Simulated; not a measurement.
Several inputs for K₂CO₃

Cell: a COD entry, its atoms then relaxed with PBE in this cell.

```cif
data_structure
_symmetry_space_group_name_H-M 'P 1'
_symmetry_Int_Tables_number 1
_cell_length_a 5.7143
_cell_length_b 5.7143
_cell_length_c 7.0180
_cell_angle_alpha 93.371
_cell_angle_beta 93.371
_cell_angle_gamma 120.454
_cell_volume 196.15
loop_
_atom_site_label
_atom_site_type_symbol
_atom_site_fract_x
_atom_site_fract_y
_atom_site_fract_z
_atom_site_occupancy
K1 K 0.66537 0.33463 0.25000 1
K2 K 0.33463 0.66537 0.75000 1
K3 K 0.00000 0.00000 0.50000 1
K4 K 0.00000 0.00000 0.00000 1
C5 C 0.66710 0.33290 0.75000 1
C6 C 0.33290 0.66710 0.25000 1
O7 O 0.79809 0.20191 0.75000 1
O8 O 0.20191 0.79809 0.25000 1
O9 O 0.78477 0.58125 0.70270 1
O10 O 0.41875 0.21523 0.79730 1
O11 O 0.21523 0.41875 0.29730 1
O12 O 0.58125 0.78477 0.20270 1
```

Atoms are numbered from 1 in the order listed; like atoms form one site, named after its first atom.

Reference run. Level of theory: DFT, PBE, plane waves and PAW, scalar-relativistic, 420 eV cutoff, Γ-centred 5×5×3 k-points, Fermi–Dirac smearing 0.02 eV.

It gives V_zz (10²¹ V/m²) O7 -11.88 (η 0.96), K1 3.57 (η 0.08), C 2.63 (η 0.00), among others. Each of these runs changes the input as listed (caps on SCF iterations aside):

A. accuracy: not typed → medium; basis.ecutrho_ratio: not typed → 12
B. scf.convergence.dr2_threshold: not typed → 0.0
C. scf.lower_state_search: not typed → standard; scf.initial_density.chi_scale: not typed → 0.0; scf.mixing.preconditioner: not typed → resta
D. kpoints.mp_grid.grid: [5, 5, 3] → [1, 1, 1]

Problem. How does each run end, and how far do the gradients move?

Solution. 

```
run    O7 V_zz (η)  K1 V_zz (η)   C V_zz (η)  largest change of a gradient tensor, all atoms                                                                                note
  A  -11.88 (0.96)  3.57 (0.08)  2.62 (0.00)                                            0.01                                                                           converged
  B              –            –            –                                               –  refused: invalid value for `scf.convergence.dr2_threshold`: must be finite and > 0
  C  -11.88 (0.96)  3.57 (0.08)  2.63 (0.00)                                            0.00                                                                           converged
  D  -13.37 (0.77)  4.87 (0.09)  2.73 (0.03)                                            1.59                                        converged; mesh coarser than the reference's
```

Run D moves them most, on O9 (V_zz from -11.83 to -13.38); against its own size the tensor moves most on K3 among sites above 0.3 (by 1.04, V_zz from 1.45 to 0.67). Run B holds an SCF threshold far outside the usual range. Run D holds the Γ point alone as its k-mesh, so its numbers aren't properties of the crystal.

Cost: 4 of the runs behind this (inputs of 12 atoms) took 3.3 to 93 s of wall time each, on one thread of Arm Neoverse V1. Launch command: `dft run input.yaml --threads 1 --pin off --max-ram 3072MiB --backend cpu --events-out ev --progress --plain --runs-dir out`. The hosts were shared, and the program was a development build.
